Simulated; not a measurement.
## ScAl: a sublattice moved along a line

Computed with an electronic-structure code, DFT r2SCAN, scalar-relativistic, plane waves, PAW. Settings: plane waves to 500 eV, k-mesh 14×14×14 (Γ-centred), Gaussian smearing 0.15 eV. No spin polarisation. Energies are free energies at this smearing, counted from the undisturbed cell; pressure is positive in compression.

The undisturbed cell (as given, not relaxed at this level; it stands at 0.0 GPa, and it needn't be the usual structure):

```yaml
crystal:
  lattice:
    - [3.37035, 0.00000, 0.00000]
    - [0.00000, 3.37035, 0.00000]
    - [0.00000, 0.00000, 3.37035]
  atoms:
    - { symbol: Sc, position: [0.50000, 0.50000, 0.50000] }
    - { symbol: Al, position: [0.00000, 0.00000, 0.00000] }
```

Every Sc atom is moved by x along the Cartesian unit vector (-0.577, -0.577, -0.577); the cell and all other atoms stay fixed. The cell is metallic on the mesh throughout.

```tsv
x (Å)	ΔE (meV/cell)
-0.2000	109.3
-0.1000	26.9
0.0000	0.0
0.0250	1.7
0.0500	6.7
0.0750	15.1
0.1250	42.2
0.1500	60.9
0.1750	83.3
```

(1) Predict the force along x on the moved atoms (eV/Å) at each point.

Answers

(1)
| x (Å) | force along x on the moved atoms (eV/Å) |
| --- | --- |
| -0.2000 | 1.12 |
| -0.1000 | 0.54 |
| 0.0000 | 0.00 |
| 0.0250 | -0.13 |
| 0.0500 | -0.27 |
| 0.0750 | -0.40 |
| 0.1250 | -0.68 |
| 0.1500 | -0.82 |
| 0.1750 | -0.97 |

Cost: 9 of the runs behind this (r2SCAN single point; inputs of 2 atoms) took 25 to 68 s of wall time each (median 49 s), on one thread of Intel Xeon at 2.5 GHz (Skylake/Cascade Lake). Launch command: `dft run input.yaml --threads 1 --pin off --max-ram 2560MiB --backend cpu --events-out ev --progress --plain --runs-dir out`. The hosts were shared with other jobs. The program was a development build.
